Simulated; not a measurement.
# Zn2SeS: the cost of one run

Computed with an electronic-structure code (DFT PBE, scalar-relativistic, plane waves, PAW, unless a step's input says otherwise).

### 1 Starting point

The structure is tetragonal, space group P-4m2 (No. 115). The conventional cell has a = 3.909 Å, b = 3.909 Å, c = 5.522 Å, α = 90.00°, β = 90.00°, γ = 90.00°. Around Zn (site symmetry 2mm) lie 2 S at 2.35 Å and 2 Se at 2.44 Å. Se (site symmetry -4m2) is surrounded by 4 Zn at 2.44 Å. S (site symmetry -4m2) is surrounded by 4 Zn at 2.35 Å.

Coordinates:

```
CELL_PARAMETERS angstrom
3.90929 0.00000 0.00000
0.00000 3.90929 0.00000
0.00000 0.00000 5.52212
ATOMIC_POSITIONS crystal
Zn 0.50000 0.00000 0.76306
Zn 0.00000 0.50000 0.23694
Se 0.00000 0.00000 0.50000
S 0.50000 0.50000 0.00000
```

The structure comes from the Materials Project (structure only).

### 2 Reference: the cell as listed

File input.yaml:

```yaml
crystal:
  lattice:
    - [3.90928706, 0.0, 0.0]
    - [0.0, 3.90928706, 0.0]
    - [0.0, 0.0, 5.52211514]
  atoms:
    - { symbol: Zn, position: [0.5, 0.0, 0.76306363] }
    - { symbol: Zn, position: [0.0, 0.5, 0.23693637] }
    - { symbol: Se, position: [0.0, 0.0, 0.5] }
    - { symbol: S, position: [0.5, 0.5, 0.0] }
basis:
  ecutwfc: 420
kpoints:
  mp_grid: { grid: [8, 8, 6] }
hamiltonian:
  xc: pbe
scf:
  occupations: { method: gaussian, width: 0.02 }
output:
  forces: true
  stress: true
  eigenvalues: true
  populations: true
```

What time and memory should one allow on 1 thread of an x86-64 CPU, shared host?

About 7.6 s, with a peak of 0.43 GiB.
